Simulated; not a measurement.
⁶⁷Zn fingerprints of the forms of ZnIn2S4

Method: Kohn–Sham DFT, PBE, plane waves and PAW, scalar-relativistic, 420 eV cutoff. Q(⁶⁷Zn) = 122.0 mb, I = 5/2. The cells come from the Materials Project (computed, not necessarily observed phases), with the atoms as given. Forces reach 0.2 eV/Å in them. Spin–orbit coupling is left out.

**Question.** A calculated ⁶⁷Zn parameter set reads: |C_Q| = 6.01 MHz, η = 0.27. Which structure does it belong to?
A.
ZnIn2S4
Space group Fd-3m:1 (No. 227); a = 10.7523 Å.

| site | Wyckoff | site symmetry | x | y | z |
| --- | --- | --- | --- | --- | --- |
| Zn | 8a | -43m | 0.7500 | 0.7500 | 0.2500 |
| In | 16d | .-3m | 0.1250 | 0.3750 | 0.8750 |
| S | 32e | .3m | 0.3706 | 0.3706 | 0.8706 |
B.
ZnIn2S4
```cif
data_ZnIn2S4
_symmetry_space_group_name_H-M 'P2/m'
_symmetry_Int_Tables_number 10
_cell_length_a 6.7189
_cell_length_b 3.8868
_cell_length_c 12.7345
_cell_angle_alpha 90.000
_cell_angle_beta 99.958
_cell_angle_gamma 90.000
loop_
_atom_site_label
_atom_site_type_symbol
_atom_site_symmetry_multiplicity
_atom_site_Wyckoff_symbol
_atom_site_fract_x
_atom_site_fract_y
_atom_site_fract_z
Zn Zn 2 m 0.2383 0.0000 0.7001
In3 In 1 a 0.0000 0.0000 0.0000
In4 In 2 n 0.7229 0.5000 0.6858
In5 In 1 e 0.5000 0.5000 0.0000
S7 S 2 m 0.1071 0.0000 0.3757
S8 S 2 n 0.6419 0.5000 0.3681
S9 S 2 n 0.7979 0.5000 0.8892
S10 S 2 m 0.7043 0.0000 0.1101
```

**Answer.** B. ZnIn2S4 in P2/m gives |C_Q| = 6.01 MHz, η = 0.27; there Zn has 4 S at 2.33–2.38 Å. ZnIn2S4 in Fd-3m gives no gradient; there Zn has 4 S at 2.41 Å.

Run times: of two timed runs behind this (inputs of 14 atoms), the shorter needed 27 s of wall time and the longer 63 s, on one thread of AMD EPYC 7R13 (Zen 3) or Arm Neoverse V1. Launch command: `dft run input.yaml --threads 1 --pin off --max-ram 2560MiB --backend cpu --events-out ev --progress --plain --runs-dir out`. The hosts were shared, and the program was a development build.
